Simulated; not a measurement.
Crystal: Ga.

```
CELL_PARAMETERS angstrom
-1.38440 1.38440 2.31122
1.38440 -1.38440 2.31122
1.38440 1.38440 -2.31122
ATOMIC_POSITIONS crystal
Ga 0.00000 0.00000 0.00000
```

This isn't the form of Ga at room conditions, which is orthorhombic.

| Quantity | Value |
| --- | --- |
| Program | unnamed code |
| Task | relaxation of cell and atoms |
| Functional | RPBE |
| Dispersion | D3(BJ) |
| Potentials or basis | built-in PAW |
| Cutoff | 420 eV (not typed: the program's choice for these potentials) |
| k mesh | 13 × 13 × 13 |
| Occupations | fermi-dirac, width 0.05 eV |
| Spin | no spin polarisation |

At the start: volume 17.72 Å³/atom.

Question: How do energy, volume and symmetry change on relaxing?

Answer: It ends after 7 steps and the volume is 14.59 Å³/atom (-17.7 %); space group I4/mmm (No. 139, to 0.05 Å).

The path:
```csv
step,energy change (eV),largest force (eV/Å),volume (Å³)
1,0.0000,0.0000,17.72
2,-0.1442,0.0000,15.72
3,-0.1747,0.0000,14.43
4,-0.1761,0.0000,14.59
5,-0.1761,0.0000,14.59
6,-0.1761,0.0000,14.59
7,-0.1747,0.0000,14.59
```

Final structure:
```xyz
1
Lattice="-1.3162 1.3162 2.1057 1.3162 -1.3162 2.1057 1.3162 1.3162 -2.1057" Properties=species:S:1:pos:R:3 pbc="T T T"
Ga    0.0000    0.0000    0.0000
```

Caveat: the volume moved by over 15 %; the plane-wave basis is chosen anew once the cell has moved, so the energies of steps on either side of that aren't comparable; pairwise dispersion overbinds metals, which lowers pressure and volume; the PAW data sets come from PBE, with cores solved anew for the run's functional, which leaves a small shift of forces and pressure.

Cost: the RPBE+D3(BJ) cell relaxation behind this took 15 s (wall time) on 2 threads of Arm Neoverse N1, with a peak memory of 0.33 GiB. Launch command: `dft run input.yaml --threads 2 --pin off --max-ram 5632MiB --backend cpu --events-out ev --progress --plain --runs-dir out`. The host was shared, so the time is rough. The program was a development build.
